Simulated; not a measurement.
# Cd: a listed cell, distorted in several ways

Aim: see how energy, forces, stress and gap of Cd answer to random distortions, swapped elements. Nothing is relaxed unless a step says so.

Program: an electronic-structure code. Level of theory: DFT PBEsol, scalar-relativistic, plane waves, PAW. These are calculated values, not measurements.

**1. Starting point**

The structure is cubic, space group Fm-3m (No. 225). The conventional cell has a = 4.436 Å, b = 4.436 Å, c = 4.436 Å, α = 90.00°, β = 90.00°, γ = 90.00°. Around Cd (site symmetry m-3m) lie 12 Cd at 3.14 Å.

Coordinates:

```
CELL_PARAMETERS angstrom
0.00000 2.21815 2.21815
2.21815 0.00000 2.21815
2.21815 2.21815 0.00000
ATOMIC_POSITIONS crystal
Cd 0.00000 0.00000 0.00000
```

The structure comes from the Materials Project (structure only).

**2. Substitution of an element, cell strained: Cd → Zn, first probe**

Against the listed cell: Zn takes all sites of Cd, and lengths are scaled by 0.908 as a first guess of the size; strain xx, yy, zz, yz, xz, xy = +0.5, +0.5, +0.5, +0.0, +0.0, +0.0 %.

The input, input.yaml:

```yaml
crystal:
  lattice:
    - [0.0, 2.0250546386, 2.0250546386]
    - [2.0250546386, 0.0, 2.0250546386]
    - [2.0250546386, 2.0250546386, 0.0]
  atoms:
    - { symbol: Zn, position: [0.0, 0.0, 0.0] }
basis:
  ecutwfc: 420
kpoints:
  mp_grid: { grid: [8, 8, 8] }
hamiltonian:
  xc: pbesol
scf:
  occupations: { method: gaussian, width: 0.1 }
output:
  forces: true
  stress: true
  eigenvalues: true
```

Command:

```console
$ dft run input.yaml --threads 1 --pin off --max-ram 1331MiB --backend cpu --events-out ev --progress --plain --runs-dir out
```

The program printed (excerpt; [...] marks lines left out):

```text
[...]
SCF converged after 7 iterations
Free energy (F): -3280.792523 eV
[...]
E sigma→0 (E₀):  -3280.790540 eV
Entropy (-TS):   -0.003965 eV (-3.965 meV/atom)
Fermi energy:    9.189178 eV
[...]
--- Forces (eV/Å), atoms counted from 1 ---
  atom   1  Zn     0.00000000     0.00000000    -0.00000000
[...]
--- Stress (GPa, compression-positive) ---
       -8.984269      -0.000000      -0.000000
        0.000000      -8.984269      -0.000000
       -0.000000       0.000000      -8.984269
  P = ⅓ Tr σ = -8.9843 GPa (-89.843 kbar)
--- Band table (eV; the first three rows and the last of 29) ---
  k-point 0: bands = ["-0.1066", "2.2122", "2.2122", "2.2122", "2.5353", "2.5353", "26.5217", "26.5217", "26.5217", "27.4892"]
[...]
```

Run time: 0.64 s. Hardware: 1 thread of an Arm CPU, shared host; peak memory 0.25 GiB.

**3. Substitution of an element, cell strained: Cd → Zn**

Edit input.yaml of step 2 so:

```diff
@@ -10,3 +10,3 @@
 kpoints:
-  mp_grid: { grid: [8, 8, 8] }
+  mp_grid: { grid: [18, 18, 18] }
 hamiltonian:
```

Command:

```console
$ dft run input.yaml --threads 1 --pin off --max-ram 1331MiB --backend cpu --events-out ev --progress --plain --runs-dir out
```

The program printed (excerpt; [...] marks lines left out):

```text
Warning: RAYON_NUM_THREADS=1 ignored (pool sized by the plan → 1); use --threads N
[...]
Pseudopotentials: kind: paw
Pseudopotential: Zn, paw, valence charge 12, recommended cutoff 420 eV (normal), Zn.paw
Functional definition: PBEsol
[...]
Crystal: 1 atoms, lattice volume = 16.609 Å³
Basis set: ecut = 420 eV, 331 PW (Γ), exchange–correlation on 40×40×40 points (8 copies of the dense FFT grid, shifted against one another)
Bands: 10, of which v1, the nominal top of the filled ones, is band 6 counted from 1 (5 counted from 0)
Symmetry: 48 space group operations
Space group: Fm-3m (ITA 225), of the structure as read, at distance tolerance 2.6e-5 Å
k-points: 195 of 5832
[...]
SCF iter   1: F=—  HF=-3280.796772 eV  |F-HF|=—  |Δ(HF+E_count)|=         —  Δρ=2.05e-3  dr2=2.76e-4  ethr=1.77e-3  ⟨swp⟩=4.7  Hψ=12411  notcnv=0
[...]
SCF iter   7: F=-3280.796183 eV  HF=-3280.796183 eV  |F-HF|=3.31e-9  |Δ(HF+E_count)|=   4.10e-8  Δρ=6.86e-6  dr2=4.09e-9  ethr=8.33e-10  ⟨swp⟩=4.1  Hψ=6329  notcnv=0
[...]
SCF converged after 7 iterations
Free energy (F): -3280.796183 eV
[...]
E sigma→0 (E₀):  -3280.795500 eV
Entropy (-TS):   -0.001365 eV (-1.365 meV/atom)
Fermi energy:    9.491330 eV
[...]
--- Forces (eV/Å), atoms counted from 1 ---
  atom   1  Zn    -0.00000000     0.00000000    -0.00000000
[...]
--- Stress (GPa, compression-positive) ---
       -9.168090      -0.000000      -0.000000
       -0.000000      -9.168090       0.000000
       -0.000000      -0.000000      -9.168090
  P = ⅓ Tr σ = -9.1681 GPa (-91.681 kbar)
--- Band table (eV; the first three rows and the last of 195) ---
  k-point 0: bands = ["-0.1067", "2.2095", "2.2095", "2.2095", "2.5319", "2.5319", "26.5212", "26.5212", "26.5212", "27.4894"]
[...]
```

It took 2.5 s on 1 thread of an Arm CPU, shared host; peak memory 0.3 GiB.

**4. A further run, with the input changed**

Edit input.yaml of step 3 so:

```diff
@@ -14,6 +14,7 @@
 scf:
-  occupations: { method: gaussian, width: 0.1 }
+  occupations: { method: fixed }
+  max_iter: 80
 output:
   forces: true
+  eigenvalues: true
   stress: true
-  eigenvalues: true
```

Command:

```console
$ dft run input.yaml --threads 1 --pin off --max-ram 1331MiB --backend cpu --events-out ev --progress --plain --runs-dir out
```

The program printed (excerpt; [...] marks lines left out):

```text
Warning: RAYON_NUM_THREADS=1 ignored (pool sized by the plan → 1); use --threads N
[...]
Pseudopotentials: kind: paw
Pseudopotential: Zn, paw, valence charge 12, recommended cutoff 420 eV (normal), Zn.paw
Functional definition: PBEsol
[...]
Crystal: 1 atoms, lattice volume = 16.609 Å³
Basis set: ecut = 420 eV, 331 PW (Γ), exchange–correlation on 40×40×40 points (8 copies of the dense FFT grid, shifted against one another)
Bands: 10, of which v1, the nominal top of the filled ones, is band 6 counted from 1 (5 counted from 0)
Symmetry: 48 space group operations
Space group: Fm-3m (ITA 225), of the structure as read, at distance tolerance 2.6e-5 Å
k-points: 195 of 5832
[...]
SCF iter   1: F=—  HF=-3280.623952 eV  |F-HF|=—  |Δ(HF+E_count)|=         —  Δρ=3.91e-3  dr2=1.65e-3  ethr=1.77e-3  ⟨swp⟩=4.5  Hψ=11407  notcnv=0  defer=354
[...]
SCF iter   7: F=-3280.622482 eV  HF=-3280.622482 eV  |F-HF|=7.96e-9  |Δ(HF+E_count)|=   1.37e-7  Δρ=8.87e-6  dr2=7.11e-9  ethr=8.33e-10  ⟨swp⟩=6.1  Hψ=9233  notcnv=0
[...]
SCF converged after 7 iterations
Free energy (F): -3280.622482 eV
[...]
E sigma→0 (E₀):  -3280.622482 eV
Fermi energy:    11.174959 eV
[...]
--- Forces (eV/Å), atoms counted from 1 ---
  atom   1  Zn     0.00000000     0.00000000     0.00000000
[...]
--- Stress (GPa, compression-positive) ---
       -9.733608      -0.000000       0.000000
       -0.000000      -9.733608       0.000000
        0.000000       0.000000      -9.733608
  P = ⅓ Tr σ = -9.7336 GPa (-97.336 kbar)
--- Band table (eV; the first three rows and the last of 195) ---
  k-point 0: bands = ["-0.1110", "2.1613", "2.1613", "2.1613", "2.4829", "2.4829", "26.5135", "26.5135", "26.5135", "27.4893"]
[...]
```

Wall time 3 s (1 thread of an Arm CPU, shared host); peak memory 0.29 GiB.

**5. A look at that input**

This run ends as converged, with warnings (band overlap at count, metallic iterate). Convergence says nothing about whether the input makes sense.

In the input, scf.occupations.method is fixed; scf.occupations.width is missing. The risk: fixed occupations where they can't hold. The run converged, but that does not make its result sound.

The way back: set scf.occupations.method to gaussian and scf.occupations.width to 0.1.

```csv
run,ending,energy change,pressure (GPa),gap (eV),force (eV/Å),cycles,time
step 3,converged,0,-9.2,0.00,0.00,7,2.5 s
altered,converged,+173.0 meV/atom (σ→0),-9.7,0.00,0.00,7,3 s
```

Changing the smearing moves the energy by +173.0 meV/atom (σ→0 values), and the pressure goes from -9.2 to -9.7 GPa.

**6. A random distortion, cell strained**

The change: strain xx, yy, zz, yz, xz, xy = +4.0, +5.9, +4.7, +0.6, -0.2, -0.1 %.

The input, input.yaml:

```yaml
crystal:
  lattice:
    - [-0.0053457409, 2.360466238, 2.3350018788]
    - [2.302860889, 0.0111794747, 2.3184766632]
    - [2.3057666651, 2.3468467985, 0.0082736986]
  atoms:
    - { symbol: Cd, position: [0.0, 0.0, 0.0] }
basis:
  ecutwfc: 420
kpoints:
  mp_grid: { grid: [14, 14, 14] }
hamiltonian:
  xc: pbesol
scf:
  occupations: { method: gaussian, width: 0.1 }
output:
  forces: true
  stress: true
  eigenvalues: true
```

Command:

```console
$ dft run input.yaml --threads 1 --pin off --max-ram 1331MiB --backend cpu --events-out ev --progress --plain --runs-dir out
```

The program printed (excerpt; [...] marks lines left out):

```text
Warning: RAYON_NUM_THREADS=1 ignored (pool sized by the plan → 1); use --threads N
[...]
Pseudopotentials: kind: paw
Pseudopotential: Cd, paw, valence charge 20, recommended cutoff 420 eV (normal), Cd.paw
Functional definition: PBEsol
[...]
Crystal: 1 atoms, lattice volume = 25.162 Å³
Basis set: ecut = 420 eV, 531 PW (Γ), exchange–correlation on 48×48×48 points (8 copies of the dense FFT grid, shifted against one another)
Bands: 14, of which v1, the nominal top of the filled ones, is band 10 counted from 1 (9 counted from 0)
Symmetry: 2 space group operations
Space group: P-1 (ITA 2), of the structure as read, at distance tolerance 2.9e-5 Å
k-points: 1376 of 2744
[...]
SCF iter   1: F=—  HF=-8183.951608 eV  |F-HF|=—  |Δ(HF+E_count)|=         —  Δρ=5.17e-3  dr2=6.18e-3  ethr=1.77e-3  ⟨swp⟩=5.4  Hψ=97825  notcnv=0
[...]
SCF iter   6: F=-8183.949549 eV  HF=-8183.949549 eV  |F-HF|=2.55e-11  |Δ(HF+E_count)|=  1.38e-10  Δρ=3.93e-7  dr2=2.90e-11  ethr=2.96e-12  ⟨swp⟩=1.1  Hψ=58152  notcnv=0
[...]
SCF converged after 6 iterations
Free energy (F): -8183.949549 eV
[...]
E sigma→0 (E₀):  -8183.948994 eV
Entropy (-TS):   -0.001111 eV (-1.111 meV/atom)
Fermi energy:    11.714037 eV
[...]
--- Forces (eV/Å), atoms counted from 1 ---
  atom   1  Cd     0.00000000     0.00000000     0.00000000
[...]
--- Stress (GPa, compression-positive) ---
       -6.036274       0.012138       0.071225
        0.012138      -6.842802      -0.143189
        0.071225      -0.143189      -6.376480
  P = ⅓ Tr σ = -6.4185 GPa (-64.185 kbar)
--- Band table (eV; the first three rows and the last of 1376) ---
  k-point 0: bands = ["-90.8026", "-51.8760", "-51.8751", "-51.8746", "3.0093", "3.0450", "3.0575", "3.3550", "3.3903", "3.9485", "24.5648", "24.9825", "25.1577", "25.3120"]
[...]
```

Run time: 24 s. Hardware: 1 thread of an Arm CPU, shared host; peak memory 0.66 GiB.

**7. One element swapped, cell strained: Cd → Hg, first probe**

The change: Hg takes all sites of Cd, and lengths are scaled by 0.950 as a first guess of the size; strain xx, yy, zz, yz, xz, xy = -1.3, -1.3, -1.3, +0.0, +0.0, +0.0 %.

The input, input.yaml:

```yaml
crystal:
  lattice:
    - [0.0, 2.0793002301, 2.0793002301]
    - [2.0793002301, 0.0, 2.0793002301]
    - [2.0793002301, 2.0793002301, 0.0]
  atoms:
    - { symbol: Hg, position: [0.0, 0.0, 0.0] }
basis:
  ecutwfc: 420
kpoints:
  mp_grid: { grid: [8, 8, 8] }
hamiltonian:
  xc: pbesol
scf:
  occupations: { method: gaussian, width: 0.1 }
output:
  forces: true
  stress: true
  eigenvalues: true
```

Command:

```console
$ dft run input.yaml --threads 1 --pin off --max-ram 1331MiB --backend cpu --events-out ev --progress --plain --runs-dir out
```

The program printed (excerpt; [...] marks lines left out):

```text
Warning: RAYON_NUM_THREADS=1 ignored (pool sized by the plan → 1); use --threads N
[...]
Pseudopotentials: kind: paw
Pseudopotential: Hg, paw, valence charge 20, recommended cutoff 420 eV (normal), Hg.paw
Functional definition: PBEsol
[...]
Crystal: 1 atoms, lattice volume = 17.980 Å³
Basis set: ecut = 420 eV, 339 PW (Γ), exchange–correlation on 40×40×40 points (8 copies of the dense FFT grid, shifted against one another)
Bands: 14, of which v1, the nominal top of the filled ones, is band 10 counted from 1 (9 counted from 0)
Symmetry: 48 space group operations
Space group: Fm-3m (ITA 225), of the structure as read, at distance tolerance 2.6e-5 Å
k-points: 29 of 512
[...]
SCF iter   1: F=—  HF=-13667.684199 eV  |F-HF|=—  |Δ(HF+E_count)|=         —  Δρ=3.42e-3  dr2=1.36e-3  ethr=1.77e-3  ⟨swp⟩=4.6  Hψ=2027  notcnv=0
[...]
SCF iter   6: F=-13667.684013 eV  HF=-13667.684013 eV  |F-HF|=5.46e-12  |Δ(HF+E_count)|=  2.11e-10  Δρ=1.81e-7  dr2=2.54e-12  ethr=3.31e-12  ⟨swp⟩=1.2  Hψ=1206  notcnv=0
[...]
SCF converged after 6 iterations
Free energy (F): -13667.684013 eV
[...]
E sigma→0 (E₀):  -13667.683503 eV
Entropy (-TS):   -0.001020 eV (-1.020 meV/atom)
Fermi energy:    21.046026 eV
[...]
--- Forces (eV/Å), atoms counted from 1 ---
  atom   1  Hg     0.00000000     0.00000000    -0.00000000
[...]
--- Stress (GPa, compression-positive) ---
       25.589767       0.000000       0.000000
       -0.000000      25.589767       0.000000
        0.000000       0.000000      25.589767
  P = ⅓ Tr σ = 25.5898 GPa (255.898 kbar)
--- Band table (eV; the first three rows and the last of 29) ---
  k-point 0: bands = ["-94.5588", "-42.9017", "-42.9017", "-42.9017", "9.3344", "12.8946", "12.8946", "12.8946", "14.0151", "14.0151", "33.7875", "37.1255", "37.1255", "37.1255"]
[...]
```

Wall time 0.88 s (1 thread of an Arm CPU, shared host); peak memory 0.25 GiB.

**8. One element swapped, cell strained: Cd → Hg**

Edit input.yaml of step 7 so:

```diff
@@ -10,3 +10,3 @@
 kpoints:
-  mp_grid: { grid: [8, 8, 8] }
+  mp_grid: { grid: [18, 18, 18] }
 hamiltonian:
@@ -19 +19,2 @@
   eigenvalues: true
+  populations: true
```

Command:

```console
$ dft run input.yaml --threads 1 --pin off --max-ram 1331MiB --backend cpu --events-out ev --progress --plain --runs-dir out
```

The program printed (excerpt; [...] marks lines left out):

```text
Warning: RAYON_NUM_THREADS=1 ignored (pool sized by the plan → 1); use --threads N
[...]
Pseudopotentials: kind: paw
Pseudopotential: Hg, paw, valence charge 20, recommended cutoff 420 eV (normal), Hg.paw
Functional definition: PBEsol
[...]
Crystal: 1 atoms, lattice volume = 17.980 Å³
Basis set: ecut = 420 eV, 339 PW (Γ), exchange–correlation on 40×40×40 points (8 copies of the dense FFT grid, shifted against one another)
Bands: 14, of which v1, the nominal top of the filled ones, is band 10 counted from 1 (9 counted from 0)
Symmetry: 48 space group operations
Space group: Fm-3m (ITA 225), of the structure as read, at distance tolerance 2.6e-5 Å
k-points: 195 of 5832
[...]
SCF iter   1: F=—  HF=-13667.692735 eV  |F-HF|=—  |Δ(HF+E_count)|=         —  Δρ=3.56e-3  dr2=1.24e-3  ethr=1.77e-3  ⟨swp⟩=4.7  Hψ=13775  notcnv=0
[...]
SCF iter   6: F=-13667.692534 eV  HF=-13667.692534 eV  |F-HF|=3.64e-12  |Δ(HF+E_count)|=  2.80e-10  Δρ=1.59e-7  dr2=2.90e-12  ethr=6.82e-12  ⟨swp⟩=1.3  Hψ=7644  notcnv=0
[...]
SCF converged after 6 iterations
Free energy (F): -13667.692534 eV
[...]
E sigma→0 (E₀):  -13667.691710 eV
Entropy (-TS):   -0.001648 eV (-1.648 meV/atom)
Fermi energy:    21.244115 eV
[...]
--- Forces (eV/Å), atoms counted from 1 ---
  atom   1  Hg    -0.00000000     0.00000000     0.00000000
[...]
--- Stress (GPa, compression-positive) ---
       25.790846      -0.000000       0.000000
       -0.000000      25.790846       0.000000
       -0.000000      -0.000000      25.790846
  P = ⅓ Tr σ = 25.7908 GPa (257.908 kbar)
--- Band table (eV; the first three rows and the last of 195) ---
  k-point 0: bands = ["-94.5563", "-42.8988", "-42.8988", "-42.8988", "9.3354", "12.8983", "12.8983", "12.8983", "14.0164", "14.0164", "33.7906", "37.1242", "37.1242", "37.1242"]
[...]
--- Löwdin populations: 1 site ---
  site symbol       q [e]
     0     Hg     19.5736
  spilling = 0.021319 (of n_electrons = 20.000000)
```

It took 3.8 s on 1 thread of an Arm CPU, shared host; peak memory 0.31 GiB.

Per atom:

```csv
atom,Löwdin electrons
Hg1,19.57
```

The Löwdin counts miss 0.43 of the 20 electrons, which the atomic orbitals do not span, so they are no charges.

**9. Results**

| step | case | energy (meV/atom) | pressure (GPa) | largest force (eV/Å) | gap on the mesh (eV) |
| --- | --- | --- | --- | --- | --- |
| 3 | substitution of an element, cell strained: Cd → Zn | n/a | -9.2 | 0.00 | 0.00 |
| 6 | a random distortion, cell strained | +0.0 | -6.4 | 0.00 | 0.00 |
| 8 | one element swapped, cell strained: Cd → Hg | n/a | 25.8 | 0.00 | 0.00 |

Energies are counted from step 6, with the smearing taken to zero. Other atoms or functionals have another zero of energy (n/a). A gap of 0.00 means none on the mesh at this level.

With one atom in the cell, moving it shifts the whole crystal, so no force arises from that. Spin-orbit coupling is left out for Hg.
